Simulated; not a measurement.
## Calculated gradients around a point defect for HgI2 with Pb replacing Hg

Defect: Pb replacing Hg, neutral cell, 24 atoms; a supercell of HgI2 (space group P4_2/nmc) built from a structure deposited in the COD, with all atoms left at the host's positions.

Space group P-4m2 (No. 115); a = 8.7140, c = 12.3600 Å.

```
site  Wyckoff  site symmetry       x       y       z
  Pb       1a           -4m2  0.0000  0.0000  0.0000
 Hg2       2g           2mm.  0.0000  0.5000  0.0000
 Hg4       1b           -4m2  0.5000  0.5000  0.0000
 Hg5       4i            ..2  0.2500  0.2500  0.5000
  I9       4j            .m.  0.0000  0.2500  0.1390
 I11       4k            .m.  0.5000  0.2500  0.1390
 I13       4j            .m.  0.0000  0.2500  0.6390
 I15       4k            .m.  0.5000  0.2500  0.6390
```

One atom of each set is listed.

Method: Kohn–Sham DFT, PBE, plane waves and PAW, scalar-relativistic, 420 eV cutoff, Γ-centred 2×2×2 k-points, Fermi–Dirac smearing 0.01 eV.

V_zz is the principal component of the electric field gradient with the largest magnitude, η = (V_xx − V_yy)/V_zz and C_Q = eQV_zz/h.

Moments used: Q(127I) = -688.2 mb; Q(201Hg) = 387.0 mb. A dash for C_Q marks nuclei without such a moment.

Task: List the sites by distance from the defect with their parameters.

Result: The run is not spin-polarised.

```csv
site,atoms alike,distance (Å),to the next image (Å),V_zz (10²¹ V/m²),η,C_Q (MHz)
Pb,1,0.00,8.71,-3.15,0.00,–
I9,4,2.77,6.76,38.7,0.90,-645
Hg2,2,4.36,4.36,-1.77,0.19,-16.5
I13,4,4.97,7.91,-51.2,0.43,852
I11,4,5.17,5.17,-51.8,0.43,862
Hg4,1,6.16,6.16,-1.48,0.00,-13.9
I15,4,6.61,6.61,-52.1,0.42,868
Hg5,4,6.91,6.91,-1.79,0.10,-16.8
```

In the pure host the sites of Hg and I aren't cubic and carry a gradient already, which isn't given here, so their values aren't the defect's effect alone.

The impurity has 4 I at 2.77 Å.

The defect repeats with the cell of 24 atoms, so it feels its images. Hg2, I11, Hg4, I15 and Hg5 lie about as near to a second image as to the first, so V_zz and η there (zeros too) aren't those beside a lone defect. Spin–orbit coupling is left out, which by the program's warning shifts gradients at and beside heavy atoms such as Hg and Pb by some per cent, and by up to a factor of two. The neighbours have not yet relaxed around the defect (largest force 2.3 eV/Å), and relaxing can change the values around it severalfold. Where η is near 1 the sign of V_zz means little.

The run behind this (24 atoms in its input) took 53 s (wall time) on 4 threads of Intel Xeon at 2.7 GHz, with a peak memory of 4.4 GiB. Launch command: `dft run input.yaml --threads 4 --pin off --max-ram 8192MiB --backend cpu --events-out ev --progress --plain --runs-dir out`. The machine was shared with other jobs. The program was a development build.
